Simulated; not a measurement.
CsPbF₃, space group Pm-3m, a Berry-phase polarisation

Computed with an electronic-structure code, Python API.

At the Python prompt:
```pycon
>>> import dft as az
>>> import numpy as np
>>> lattice = az.Lattice.of(
...     [4.7748, 0.0, 0.0],
...     [0.0, 4.7748, 0.0],
...     [0.0, 0.0, 4.7748],
... )
>>> sites = [
...     ("Cs", [0.5, 0.5, 0.5]),
...     ("Pb", [0.0, 0.0, 0.0]),
...     ("F", [0.5, 0.0, 0.0]),
...     ("F", [0.0, 0.5, 0.0]),
...     ("F", [0.0, 0.0, 0.5]),
... ]
>>> cell = az.Crystal(lattice=lattice)
>>> for symbol, position in sites:
...     cell = cell.atom(symbol, position)
...
>>> [site.symbol for site in cell.resolved().sites]
['Cs', 'Pb', 'F', 'F', 'F']
>>> def berry(structure):
...     return (
...         structure.calculation()
...         .pseudopotentials("paw")
...         .kpoints(6)
...         .functional("pbesol")
...         .occupations("fixed")
...         .polarization()
...         .run()
...         .polarization()
...     )
...
>>> vectors = np.array(cell.lattice.vectors)
>>> shifted = cell.move(2, to=np.array(cell.sites[2].position) + 0.01 * np.linalg.inv(vectors)[0])
>>> before, after = berry(cell), berry(shifted)
DeckWarning: basis.ecutwfc = 420 eV, auto-derived from the records' recommended cutoffs: set by Cs (normal level)
>>> for label, p in (("as typed", before), ("shifted", after)):
...     print(label, "reduced polarisation:", [round(axis.reduced, 4) for axis in p.axes], "modulo", p.modulus)
...
as typed reduced polarisation: [8.0, 8.0, 8.0] modulo 1
shifted reduced polarisation: [7.9932, 8.0, 8.0] modulo 1
>>> # take the change on the nearest branch, then turn it into a dipole per cell
>>> change = np.array([b.reduced - a.reduced for a, b in zip(before.axes, after.axes)])
>>> change -= before.modulus * np.round(change / before.modulus)
>>> dipole = change @ vectors
>>> print("dipole change (e A):", np.round(dipole, 4) + 0.0)
dipole change (e A): [-0.0322  0.      0.    ]
>>> print("column of the Born charge of", cell.sites[2].symbol, "for a shift along x:", np.round(dipole / 0.01, 2) + 0.0)
column of the Born charge of F for a shift along x: [-3.22  0.    0.  ]
```

Spin-orbit coupling, which matters for elements this heavy, is left out. The starting cell is as deposited in a crystallographic database; the results hold for this polymorph, which needn't be the stable one. Warnings are shown shortened and without file and line. Polarisation is defined up to a quantum, so only the change along a continuous path has meaning. Finished in 40 s on 1 thread of Arm Neoverse V2, with other jobs on the host, peak memory 0.58 GiB.
